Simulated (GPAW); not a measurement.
SiO2:

```
Si O
1.0
     4.91497    0.00000    0.00000
    -2.45748    4.25649    0.00000
     0.00000    0.00000    5.43130
Si O
3 6
Direct
  0.46891 0.00000 0.33333
  0.00000 0.46891 0.66667
  0.53109 0.53109 0.00000
  0.85583 0.58661 0.88178
  0.73078 0.14417 0.54844
  0.41339 0.26922 0.21511
  0.14417 0.73078 0.45156
  0.58661 0.85583 0.11822
  0.26922 0.41339 0.78489
```

The cell comes from a database or a generator and needn't be the stable form of this composition.

Base run:

```yaml
Program: GPAW 26.7.0
Functional: PBE
Potentials_or_basis: GPAW PAW data sets (gpaw-data 1.2.1)
Cutoff: 800 eV
Basis: pw
k_mesh: 4 × 4 × 4
Occupations: fermi-dirac, width 0.05 eV
Spin: no spin polarisation
```

Its results: band gap on the k mesh 6.01 eV, indirect (least direct gap 6.30 eV); pressure 9.0 GPa; largest force 0.532 eV/Å.

Problem. The run is repeated on the same cell with these changes: functional from PBE to LDA; potentials or basis from GPAW PAW data sets (gpaw-data 1.2.1) to the program's PAW data sets (release 1.2.1) made for this functional. What comes out?

Solution. Band gap on the k mesh 5.78 eV, indirect (least direct gap 6.07 eV); pressure 1.8 GPa; largest force 0.213 eV/Å.

Wall times with 9 atoms in the input: LDA band structure, 7.3 min; PBE band structure, 7.3 min. They ran on one thread of Arm Neoverse V2. The times give a sense of scale, and aren't a controlled comparison. The hosts were shared with other jobs.
